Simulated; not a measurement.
# Li3Sb (Fm-3m): a single-point run

Aim: a sound single-point run of Li3Sb (Fm-3m). The structure is shown as the input types it.

Computed with an electronic-structure code (DFT r2SCAN, scalar-relativistic, plane waves, PAW, unless a step's input says otherwise).

2 further runs of the same task are left out: 1 that didn't finish, 1 set aside as unsound or not needed. Runs told in other sessions of the task aren't counted.

## Step 1: The structure to begin with

The structure is cubic, space group Fm-3m (No. 225). Conventional cell: a = 6.541 Å, b = 6.541 Å, c = 6.541 Å, α = 90.00°, β = 90.00°, γ = 90.00°. Around Li (site symmetry m-3m) lie 8 Li at 2.83 Å. Around Li (site symmetry -43m) lie 4 Li at 2.83 Å and 4 Sb at 2.83 Å. Sb (site symmetry m-3m) has 8 Li at 2.83 Å in its first shell of neighbours.

Structure file:

```
CELL_PARAMETERS angstrom
0.00000 3.27066 3.27066
3.27066 0.00000 3.27066
3.27066 3.27066 0.00000
ATOMIC_POSITIONS crystal
Li 0.50000 0.50000 0.50000
Li 0.25000 0.25000 0.25000
Li 0.75000 0.75000 0.75000
Sb 0.00000 0.00000 0.00000
```

## Step 2: The calculation

input.yaml reads:

```yaml
crystal:
  lattice:
    - [0.0, 3.2706625061, 3.2706625061]
    - [3.2706625061, 0.0, 3.2706625061]
    - [3.2706625061, 3.2706625061, 0.0]
  atoms:
    - { symbol: Li, position: [0.5, 0.5, 0.5] }
    - { symbol: Li, position: [0.25, 0.25, 0.25] }
    - { symbol: Li, position: [0.75, 0.75, 0.75] }
    - { symbol: Sb, position: [0.0, 0.0, 0.0] }
basis:
  ecutwfc: 500
  ecutrho_ratio: 4
kpoints:
  mp_grid: { grid: [1, 1, 1] }
hamiltonian:
  xc: r2scan
scf:
  occupations: { method: gaussian, width: 0.05 }
  max_iter: 50
output:
  forces: true
  stress: true
```

Command:

```
$ dft run input.yaml --threads 4 --pin off --max-ram 7168MiB --backend cpu --events-out ev --progress --plain --runs-dir out
```

Q: Will this input give a usable result? If not, why, and what should change?

This run ends as converged. It gives a pressure of 23 GPa, which is large; a structure far from rest gives such values too, whatever the setting.

Look at the input: kpoints.mp_grid.grid is [1, 1, 1]. The zone is sampled at a single point, which suits only large cells or molecules.

The test: set kpoints.mp_grid.grid to [10, 10, 10].

Timing: of two timed runs behind this (inputs of 4 atoms), the shorter needed 0.59 s of wall time and the longer 1.8 s, on 4 threads of Arm Neoverse V2. Of these: r2SCAN single point, 1.8 s. The hosts were shared, so the times are rough. The program was a development build.
